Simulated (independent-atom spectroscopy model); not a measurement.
Simulated survey. Each area is atoms × Dirac-Hartree-Slater cross section × dipole angular factor (unpolarised light) × TPP-2M mean free path, with flat transmission and tabulated elemental binding energies, so there are no chemical shifts. The TPP-2M gap parameter is set to 0, which shortens the paths if the solid is an insulator. Listed are full shells bound by more than 14 eV, with kinetic energy above 150 eV and area above 1 % of the strongest (a doublet is listed only if both partners pass the cuts on binding and kinetic energy, and then whole if its stronger partner passes 1 %); Auger lines and the 2s levels of N, O and F are left out, and shallow levels are bands in real solids. Conditions: photon energy 1486.7 eV, 90° between source and analyser; density 7.216 g/cm³.

**Question.** Every element of the compound shows at least one peak. Which elements are present, and in what ratio?

| binding energy (eV) | relative intensity |
| --- | --- |
| 18.7 | 12.9 |
| 27.1 | 4.6 |
| 28.5 | 2.4 |
| 50.6 | 2.6 |
| 100.0 | 26.8 |
| 103.5 | 13.9 |
| 159.5 | 15.1 |
| 178.8 | 23.1 |
| 181.1 | 16.0 |
| 329.8 | 28.8 |
| 343.5 | 14.6 |
| 430.3 | 11.8 |
| 1116.4 | 100.0 |
| 1143.2 | 48.9 |
| 1299.0 | 21.6 |

In this model the signal per atom, relative to the largest, is 1.00 for the peak at 1116.4, 0.575 for the peak at 329.8.

**Answer.** ZrGa₂. Assignments: 18.7 Ga 3d, 27.1 Zr 4p3/2, 28.5 Zr 4p1/2, 50.6 Zr 4s, 100.0 Ga 3p3/2, 103.5 Ga 3p1/2, 159.5 Ga 3s, 178.8 Zr 3d5/2, 181.1 Zr 3d3/2, 329.8 Zr 3p3/2, 343.5 Zr 3p1/2, 430.3 Zr 3s, 1116.4 Ga 2p3/2, 1143.2 Ga 2p1/2, 1299.0 Ga 2s. Intensity over signal per atom gives Ga 100.0/1.00 ≈ 100, Zr 28.8/0.575 ≈ 50, in the ratio 2 : 1.
